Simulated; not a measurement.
What does this script print? It uses an electronic-structure code, Python API.

`run_convert.py`:
```python
import dft as az

crystal = (
    az.Lattice.of([0.0, 3.4905, 3.4905], [3.4905, 0.0, 3.4905], [3.4905, 3.4905, 0.0])
    .atom("Lu", [0.0, 0.0, 0.0])
    .atom("Ni", [0.623, 0.623, 0.623])
    .atom("Ni", [0.131, 0.623, 0.623])
    .atom("Ni", [0.623, 0.623, 0.131])
    .atom("Ni", [0.623, 0.131, 0.623])
    .atom("Sn", [0.25, 0.25, 0.25])
    .moments(Ni=1.5)
)

job = (
    crystal.calculation()
    .functional("r2scan")
    .kpoints(mesh=(3, 3, 3))
    .spin("collinear")
    .pseudopotentials("nc")
    .occupations(az.OccupationsMethod.GAUSSIAN, width=0.3)
    .elastic("clamped_ion")
)
print(job.to_yaml(atoms="all"))
```

```console
$ python run_convert.py
crystal:
  lattice:
    - [0.0, 3.4905, 3.4905]
    - [3.4905, 0.0, 3.4905]
    - [3.4905, 3.4905, 0.0]
  atoms:
    - { symbol: Lu, position: [0.0, 0.0, 0.0] }
    - { symbol: Ni, position: [0.623, 0.623, 0.623] }
    - { symbol: Ni, position: [0.131, 0.623, 0.623] }
    - { symbol: Ni, position: [0.623, 0.623, 0.131] }
    - { symbol: Ni, position: [0.623, 0.131, 0.623] }
    - { symbol: Sn, position: [0.25, 0.25, 0.25] }
kpoints:
  mp_grid:
    grid: [3, 3, 3]
hamiltonian:
  xc: r2scan
  pseudopotentials:
    kind: nc
magnetization:
  spin_polarized: true
  per_species:
    Ni: 1.5
scf:
  occupations:
    method: gaussian
    width: 0.3
elastic:
  mode: clamped_ion
```

The input is only written out: it wasn't run, and its settings aren't tested.

The run behind this (6 atoms in its input) took 0.3 s on one thread of Arm Neoverse V2. The host was shared, and the program was a development build.
